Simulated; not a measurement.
## How the vibrations of TiRh₃ change with volume

All numbers below come from an electronic-structure code, DFT LDA, scalar-relativistic, plane waves, PAW. Plane waves to 420 eV; Γ-centred k mesh 12×12×12; Fermi-Dirac smearing of 0.15 eV. No spin polarisation. Phonons by linear response, acoustic sum rule imposed.

The cell, relaxed at this level:
```cif
data_structure
_symmetry_space_group_name_H-M 'P 1'
_symmetry_Int_Tables_number 1
_cell_length_a 3.7729
_cell_length_b 3.7729
_cell_length_c 3.7729
_cell_angle_alpha 90.000
_cell_angle_beta 90.000
_cell_angle_gamma 90.000
_cell_volume 53.71
loop_
_atom_site_label
_atom_site_type_symbol
_atom_site_fract_x
_atom_site_fract_y
_atom_site_fract_z
_atom_site_occupancy
Ti1 Ti 0.00000 0.00000 0.00000 1
Rh1 Rh 0.00000 0.50000 0.50000 1
Rh2 Rh 0.50000 0.00000 0.50000 1
Rh3 Rh 0.50000 0.50000 0.00000 1
```

In a metal, frequencies depend on the k mesh and the smearing, soft modes most.

Cells at 0.98 and 1.02 times the equilibrium volume were relaxed in shape and atoms as far as symmetry leaves them free; γ = −d ln ν / d ln V, modes matched by rank.

(1) Give the optical frequencies at Γ (cm⁻¹) at the three volumes and the mode Grüneisen parameters.

(2) What pressures hold the two strained cells, and what bulk modulus follows?

## Answers

(1)
```csv
0.98 V,V,1.02 V,γ,degeneracy
182,174,166,2.21,3
197,186,175,2.94,3
244,231,218,2.77,3
```

(2) 5.85 GPa at 0.98 V and -5.21 GPa at 1.02 V, so B = −dP/d ln V ≈ 276 GPa.

Cost: 6 runs of about 15 core-minutes in all, on Arm Neoverse V2 (shared hosts).